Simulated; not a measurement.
# Si3N4 — ¹⁴N nuclear quadrupole resonance

Cell: a structure deposited in the COD whose atoms were relaxed with PBE, the cell held.

Space group P31c (No. 159); a = 7.7910, c = 5.6492 Å, γ = 120.00°.

| site | Wyckoff | site symmetry | x | y | z |
| --- | --- | --- | --- | --- | --- |
| Si1 | 6c | 1 | 0.0824 | 0.5120 | 0.6820 |
| Si7 | 6c | 1 | 0.2535 | 0.1675 | 0.4743 |
| N13 | 2a | 3.. | 0.0000 | 0.0000 | 0.4751 |
| N15 | 2b | 3.. | 0.3333 | 0.6667 | 0.6253 |
| N17 | 6c | 1 | 0.6556 | 0.6101 | 0.4548 |
| N23 | 6c | 1 | 0.3152 | 0.3187 | 0.7208 |

One atom of each set is listed.

All values are calculated (DFT, PBE, plane waves and PAW, scalar-relativistic, 420 eV cutoff, Γ-centred 4×4×5 k-points, Fermi–Dirac smearing 0.02 eV), not measured.

¹⁴N: I = 1, Q = 20.44 mb (year-2017 value). Static lattice, zero field.

Problem. At which frequencies do the ¹⁴N NQR lines lie?

Solution. For I = 1 the lines are ν± = (3/4)|C_Q|(1 ± η/3) and ν₀ = |C_Q|η/2.

| site | atoms | V_zz (10²¹ V/m²) | C_Q (MHz) | η | line frequencies (MHz) |
| --- | --- | --- | --- | --- | --- |
| N13 | 2 | -5.60 | -2.77 | 0.00 | 2.08 |
| N15 | 2 | -3.89 | -1.92 | 0.00 | 1.44 |
| N17 | 6 | -4.68 | -2.31 | 0.12 | 0.136, 1.66, 1.80 |
| N23 | 6 | -4.51 | -2.23 | 0.12 | 0.129, 1.61, 1.74 |

An axis of threefold or higher order runs through N13 and N15, so V_zz lies along it and η is zero. At N17 and N23 V_zz stands upright on the plane through its three neighbours (within 4°) in each case.

The database positions were far from equilibrium, so the relaxed structure may not be the compound's real one.

The relaxation (5 steps) took 4.2 min of wall time (4.2 min of CPU time) and 0.72 GiB at its peak, on 1 thread of Arm Neoverse V1 (aarch64; 8 cores open to the job, memory cap 2.5 GiB, no GPU), a shared host with a load of 0.7 a core.
